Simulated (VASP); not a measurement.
The system is LaGe3Rh.

```
CELL_PARAMETERS angstrom
-2.21609 2.21609 5.05065
2.21609 -2.21609 5.05065
2.21609 2.21609 -5.05065
ATOMIC_POSITIONS crystal
La 0.57868 0.57868 0.00000
Rh 0.23888 0.23888 0.00000
Ge 0.00038 0.00038 0.00000
Ge 0.84193 0.34193 0.50000
Ge 0.34193 0.84193 0.50000
```

The cell is a database's computed one.

* Program: VASP 6.6.1
* Task: relaxation of cell and atoms
* Functional: PBEsol
* Potentials or basis: VASP PAW PBE potentials, release 64 (La, Rh_pv, Ge_d)
* Cutoff: 600 eV
* k mesh: 7 × 7 × 7
* Occupations: fermi-dirac, width 0.05 eV
* Spin: no spin polarisation

At the start: pressure -2.5 GPa; volume 19.84 Å³/atom.

Q: How do energy, volume and symmetry change on relaxing?

A: Over 9 steps the energy falls by 3.6 meV/atom and the volume is 19.38 Å³/atom (-2.3 %); space group I4mm (No. 107, to 0.05 Å).

The path:
| step | energy change (eV) | largest force (eV/Å) | pressure (GPa) | volume (Å³) |
| --- | --- | --- | --- | --- |
| 1 | 0.0000 | 0.0639 | -2.50 | 99.22 |
| 2 | 0.0016 | 0.1667 | 2.63 | 94.84 |
| 3 | -0.0173 | 0.0495 | -0.05 | 97.08 |
| 4 | -0.0174 | 0.0502 | 0.02 | 97.04 |
| 5 | -0.0176 | 0.0365 | 0.01 | 97.01 |
| 6 | -0.0177 | 0.0301 | 0.01 | 96.98 |
| 7 | -0.0178 | 0.0163 | -0.07 | 96.99 |
| 8 | -0.0178 | 0.0150 | -0.05 | 96.99 |
| 9 | -0.0178 | 0.0087 | 0.03 | 96.90 |

Final structure:
```
CELL_PARAMETERS angstrom
-2.19984 2.19984 5.00578
2.19984 -2.19984 5.00578
2.19984 2.19984 -5.00578
ATOMIC_POSITIONS crystal
La 0.57930 0.57930 0.00000
Rh 0.23842 0.23842 0.00000
Ge 0.99984 0.99984 0.00000
Ge 0.84212 0.34212 0.50000
Ge 0.34212 0.84212 0.50000
```

Caveat: the PAW data sets were made with another functional, which shifts forces and pressure a little.

Timing: the PBEsol cell relaxation behind this (5 atoms in its input) took 41 min of wall time on one MPI rank of Intel Xeon Platinum 8375C (Ice Lake). The command was `mpirun -np 1 vasp_std > vasp.out`. The host was shared with other jobs, which can slow a run.
